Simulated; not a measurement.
The following input was run with an electronic-structure code.

```yaml
crystal:
  lattice:
    - [3.136481778, 0.0, 0.0]
    - [0.0, 3.136481778, 0.0]
    - [0.0, 0.0, 3.136481778]
  atoms:
    - { symbol: Hf, position: [0.5, 0.5, 0.5] }
    - { symbol: Co, position: [0.0, 0.0, 0.0], spin: 1.16 }
basis:
  ecutwfc: 420
kpoints:
  mp_grid: { grid: [14, 14, 14] }
hamiltonian:
  xc: pbe
scf:
  occupations: { method: gaussian, width: 0.1 }
output:
  forces: true
  stress: true
  eigenvalues: true
  populations: true
magnetization:
  spin_polarized: true
```

Launched with
```bash
dft run input.yaml --threads 1 --pin off --max-ram 2560MiB --backend cpu --events-out ev --progress --plain --runs-dir out
```

Theory: DFT PBE, scalar-relativistic, plane waves, PAW.

Part of what the program printed, abridged:

```
Pseudopotentials: kind: paw
Pseudopotential: Hf, paw, valence charge 26, recommended cutoff 420 eV (normal)
Pseudopotential: Co, paw, valence charge 17, recommended cutoff 420 eV (normal)
Functional definition: PBE
Crystal: 2 atoms, lattice volume = 30.855 Å³
Basis set: ecut = 420 eV, 619 PW (Γ), exchange–correlation on 48×48×48 points (8 copies of the dense FFT grid, shifted against one another)
Bands: 27, of which v1, the nominal top of the filled ones, is band 22 counted from 1 (21 counted from 0)
Symmetry: 48 space group operations
Space group: Pm-3m (ITA 221), of the structure as read, at distance tolerance 3.1e-5 Å
Magnetic group: BNS 221.92 (UNI 1594), of the structure as read, at distance tolerance 3.1e-5 Å
k-points: 120 of 2744
Initial density: superposition of atomic densities (chi_scale 0.1, normalization cell)
Starting moments: Σ|m| = 1.16 μB on 1 of 2 sites
Initial wavefunctions: pseudopotential atomic-orbital guess
Functional: x = pbe(κ = 0.804, μ = 0.21951497), c = pbe(β = 0.06672455)
SCF iter   1: F=—  HF=-20847.576194 eV  |F-HF|=—  |Δ(HF+E_count)|=         —  Δρ=4.43e-2 (↑2.92e-2 ↓4.43e-2) dr2=9.52e-1  dr2_m=6.12e-2  M=0.959 μB ∫|m|=1.218 μB  β_m=0.30  ethr=2.21e-3  ⟨swp⟩=1.0  Hψ=30465  notcnv=0
Mixer restart at iter 1: flushing history
spin=Collinear: Kerker preconditioning applied to the charge; magnetization (m = ρ↑ − ρ↓) channel mixes plain (no charge-response kernel on spin).
SCF iter   2: F=—  HF=-20847.431904 eV  |F-HF|=—  |Δ(HF+E_count)|=   1.44e-1  Δρ=2.67e-2 (↑1.79e-2 ↓2.67e-2) dr2=6.81e-1  dr2_m=2.89e-2  M=0.933 μB ∫|m|=1.177 μB  β_m=0.38  ethr=2.21e-3  ⟨swp⟩=2.1  Hψ=8705  notcnv=0
SCF iter   3: F=—  HF=-20847.858328 eV  |F-HF|=—  |Δ(HF+E_count)|=   4.26e-1  Δρ=2.33e-2 (↑1.56e-2 ↓2.33e-2) dr2=6.56e-1  dr2_m=1.47e-2  M=0.907 μB ∫|m|=1.137 μB  β_m=0.42  ethr=1.58e-3  ⟨swp⟩=2.0  Hψ=9414  notcnv=0  defer=158
SCF iter   4: F=—  HF=-20848.247289 eV  |F-HF|=—  |Δ(HF+E_count)|=   3.89e-1  Δρ=1.33e-2 (↑8.34e-3 ↓1.33e-2) dr2=2.43e-1  dr2_m=5.83e-3  M=0.862 μB ∫|m|=1.071 μB  β_m=0.67  ethr=1.53e-3  ⟨swp⟩=2.3  Hψ=9277  notcnv=0  defer=162
SCF iter   5: F=—  HF=-20848.249287 eV  |F-HF|=—  |Δ(HF+E_count)|=   2.00e-3  Δρ=1.20e-2 (↑7.15e-3 ↓1.20e-2) dr2=5.76e-2  dr2_m=1.90e-3  M=0.851 μB ∫|m|=1.051 μB  β_m=0.74  ethr=5.64e-4  ⟨swp⟩=2.3  Hψ=12807  notcnv=0  defer=156
SCF iter   6: F=—  HF=-20848.260937 eV  |F-HF|=—  |Δ(HF+E_count)|=   1.16e-2  Δρ=1.41e-2 (↑6.37e-3 ↓1.41e-2) dr2=8.46e-2  dr2_m=4.52e-3  M=0.878 μB ∫|m|=1.088 μB  β_m=0.87  ethr=1.34e-4  ⟨swp⟩=2.0  Hψ=8807  notcnv=0  defer=156
SCF iter   7: F=—  HF=-20848.268639 eV  |F-HF|=—  |Δ(HF+E_count)|=   7.70e-3  Δρ=2.89e-3 (↑6.51e-4 ↓2.89e-3) dr2=2.66e-3  dr2_m=3.72e-4  M=0.883 μB ∫|m|=1.103 μB  β_m=0.93  ethr=1.34e-4  ⟨swp⟩=2.1  Hψ=9364  notcnv=0  defer=156
SCF iter   8: F=—  HF=-20848.269883 eV  |F-HF|=—  |Δ(HF+E_count)|=   1.24e-3  Δρ=6.52e-4 (↑5.81e-4 ↓6.52e-4) dr2=1.32e-5  dr2_m=1.03e-4  M=0.890 μB ∫|m|=1.120 μB  β_m=0.97  ethr=6.19e-6  ⟨swp⟩=2.0  Hψ=12125  notcnv=0  defer=152
SCF iter   9: F=—  HF=-20848.269888 eV  |F-HF|=—  |Δ(HF+E_count)|=   5.09e-6  Δρ=4.30e-4 (↑6.30e-5 ↓4.30e-4) dr2=4.66e-5  dr2_m=1.06e-5  M=0.892 μB ∫|m|=1.125 μB  β_m=0.98  ethr=3.08e-8  ⟨swp⟩=2.4  Hψ=12156  notcnv=0  defer=151
SCF iter  10: F=—  HF=-20848.269888 eV  |F-HF|=—  |Δ(HF+E_count)|=   8.77e-7  Δρ=6.32e-5 (↑4.09e-5 ↓6.32e-5) dr2=3.39e-7  dr2_m=7.10e-7  M=0.892 μB ∫|m|=1.126 μB  β_m=0.88  ethr=3.08e-8  ⟨swp⟩=2.0  Hψ=11655  notcnv=0  defer=151
SCF iter  11: F=—  HF=-20848.269887 eV  |F-HF|=—  |Δ(HF+E_count)|=   2.03e-7  Δρ=2.75e-5 (↑2.75e-5 ↓1.01e-5) dr2=2.72e-7  dr2_m=2.49e-8  M=0.892 μB ∫|m|=1.127 μB  β_m=0.94  ethr=7.89e-10  ⟨swp⟩=2.0  Hψ=11413  notcnv=0  defer=151
SCF iter  12: F=—  HF=-20848.269887 eV  |F-HF|=—  |Δ(HF+E_count)|=   2.70e-9  Δρ=7.54e-6 (↑3.13e-6 ↓7.54e-6) dr2=2.20e-8  dr2_m=1.60e-9  M=0.892 μB ∫|m|=1.127 μB  β_m=0.97  ethr=6.32e-10  ⟨swp⟩=2.0  Hψ=8574  notcnv=0  defer=151
SCF iter  13: F=-20848.269887 eV  HF=-20848.269887 eV  |F-HF|=2.03e-8  |Δ(HF+E_count)|=  9.75e-10  Δρ=7.58e-6 (↑1.52e-6 ↓7.58e-6) dr2=2.31e-8  dr2_m=3.06e-9  M=0.892 μB ∫|m|=1.127 μB  ethr=5.13e-11  ⟨swp⟩=5.7  Hψ=25320  notcnv=0
SCF 1 converged in 13 iterations: F = -20848.269887 eV  dr2 = 2.31e-8
SCF converged after 13 iterations
Magnetization: 0.8920 μB (21.9460 up, 21.0540 down)
Absolute magnetization: 1.1273 μB (∫|ρ↑−ρ↓|, with the PAW one-centre terms)
Spin contamination: 0.0642 ħ² per cell (⟨S²⟩ above its minimum at these occupations)
Per-site moments (μB) at R_I (Å): [(-0.04013073, 1.12046257), (1.00312944, 1.12046257)]
Free energy (F): -20848.269887 eV
Harris-Foulkes:  -20848.269887 eV  (|F-HF|=2.03e-8)
Internal energy: -20848.263504 eV  (E = F + TS)
E sigma→0 (E₀):  -20848.266695 eV
Entropy (-TS):   -0.006384 eV (-3.192 meV/atom)
Fermi energy:    21.271869 eV
--- Per-component energies (eV) ---
  E_band       = -131.872637
  E_kinetic    = 882.510851
  E_local      = -7565.988410  (includes V_loc(G=0)·N_el)
  E_nonlocal   = -789.534049
  E_hartree    = 3443.026135
  E_xc         = -460.685016
  E_vxc        = -473.426811  (∫ρ·V_xc dr)
  E_paw        = -8445.194594  (= ΣΔE_a)
  E_vpaw       = 928.521528  (= ΣTr[D̂ρ^β])
  E_aug_tail   = 0.000154  (compensation charges beyond the density's cutoff)
  E_ewald      = -7912.398574
  E_smearing   = -0.006384  (= −TS)
--- Forces (eV/Å), atoms counted from 1 ---
  atom   1  Hf     0.00000000     0.00000000     0.00000000
  atom   2  Co     0.00000000     0.00000000     0.00000000
--- Stress (GPa, compression-positive) ---
        4.945332       0.000000       0.000000
        0.000000       4.945332       0.000000
        0.000000       0.000000       4.945332
  P = ⅓ Tr σ = 4.9453 GPa (49.453 kbar)
--- Band table (eV; the first three rows and the last of 240) ---
  k-point 0 ↑: bands = ["-74.3828", "-40.6062", "-37.6579", "-37.6579", "-37.6579", "-9.0920", "-9.0920", "-9.0920", "9.4603", "9.4603", "9.4603", "9.4753", "9.4753", "9.4753", "9.4890", "12.9216", "16.9803", "16.9803", "19.3592", "19.3592", "19.3592", "21.9607", "21.9607", "26.5985", "26.5985", "26.5985", "29.1625"]
  k-point 1 ↑: bands = ["-74.3827", "-40.6052", "-37.6583", "-37.6579", "-37.6579", "-9.1182", "-9.0900", "-9.0900", "9.4591", "9.4612", "9.4612", "9.4725", "9.4759", "9.4759", "9.4883", "13.0331", "17.0250", "17.0374", "19.3544", "19.3544", "19.3738", "21.9128", "21.9825", "26.1460", "26.1460", "26.5789", "28.8094"]
  k-point 2 ↑: bands = ["-74.3826", "-40.6023", "-37.6594", "-37.6577", "-37.6577", "-9.1910", "-9.0846", "-9.0846", "9.4558", "9.4630", "9.4630", "9.4651", "9.4782", "9.4782", "9.4863", "13.3584", "17.1558", "17.1935", "19.3423", "19.3423", "19.4150", "21.7718", "22.0143", "25.2984", "25.2984", "26.5235", "28.0341"]
  k-point 119 ↓: bands = ["-73.2201", "-40.5546", "-36.5335", "-36.5335", "-36.5335", "-9.5010", "-9.5010", "-9.5010", "9.4472", "9.4472", "9.4472", "9.4510", "9.4883", "9.4883", "9.4883", "18.6806", "18.6806", "18.6806", "19.2863", "19.2863", "19.2863", "21.2412", "21.2412", "26.2327", "28.1759", "28.1759", "29.3619"]
--- Löwdin populations: 2 sites ---
  site symbol q [e]    m [muB]
     0     Hf     26.0385    -0.0590
     1     Co     16.6943     0.9806
  spilling = 0.006213 (of n_electrons = 43.000000)
```

The calculation finished and met its thresholds.

It took 19 s on 1 thread of Intel(R) Xeon(R) Platinum 8259CL CPU @ 2.50GHz (Skylake/Cascade Lake), on a shared host, peak memory 0.51 GiB.

Spin-orbit coupling is left out, which matters for the bands of heavy elements.